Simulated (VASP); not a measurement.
# TlCl: relaxation of the cell

TlCl, Pm-3m (no. 221), 2 atoms in the cell. PBE; PAW potentials Tl_d_GW, Cl_GW (PBE set).

What the run is for: choice of potentials; Relaxation passes: 2.

## Input

INCAR.step1:
```
SYSTEM = TlCl
ALGO = Normal
EDIFF = 1E-7
EDIFFG = -0.005
EFERMI = MIDGAP
ENCUT = 500
GGA = PE
GGA_COMPAT = .FALSE.
IBRION = 2
ISIF = 3
ISMEAR = 0
LASPH = .TRUE.
LCHARG = .FALSE.
LREAL = .FALSE.
LWAVE = .FALSE.
NELM = 120
NELMIN = 4
NSW = 60
PREC = Accurate
SIGMA = 0.03
```

INCAR.step3, as INCAR.step1 but for:
```
- EDIFFG = -0.005
- IBRION = 2
- ISIF = 3
- NELMIN = 4
- NSW = 60
+ ISIF = 2
```

KPOINTS:
```
k-points
0
Gamma
  6 6 6
```

POSCAR.step1:
```
TlCl
1.0
    3.8340000000      0.0000000000      0.0000000000
    0.0000000000      3.8340000000      0.0000000000
    0.0000000000      0.0000000000      3.8340000000
Tl Cl
1 1
Direct
    0.0000000000      0.0000000000      0.0000000000
    0.5000000000      0.5000000000      0.5000000000
```

Commands (each step's output is kept before the next begins):
```
cat potpaw_PBE.64/Tl_d_GW/POTCAR potpaw_PBE.64/Cl_GW/POTCAR > POTCAR
cp INCAR.step1 INCAR
cp POSCAR.step1 POSCAR
mpirun -np 1 vasp_std > vasp.out
cp CONTCAR POSCAR
mpirun -np 1 vasp_std > vasp.out
cp CONTCAR POSCAR
cp INCAR.step3 INCAR
mpirun -np 1 vasp_std > vasp.out
```

## Result

- Volume (A^3): 58.954
- Pressure left (GPa): 0.01
- Ionic steps: 5
- SCF steps in all: 67

Ionic steps (each pass sets up its plane waves anew for its first cell):

| Pass | Step | Energy (eV) | Volume (A^3/atom) | Pressure (GPa) | SCF steps |
|---|---|---|---|---|---|
| 1 | 1 | -6.00285 | 28.1790 | 1.16 | 13 |
| 1 | 2 | -6.01075 | 29.0184 | 0.38 | 10 |
| 1 | 3 | -6.01178 | 29.5198 | -0.03 | 10 |
| 1 | 4 | -6.01179 | 29.4770 | -0.00 | 8 |
| 2 | 5 | -6.01411 | 29.4770 | 0.01 | 13 |

The volume after each pass is 29.4770, 29.4770 A^3/atom.

VASP 6.6.1 took 46 s on 1 core (Intel Xeon 6975P-C (Granite Rapids)), a shared host.
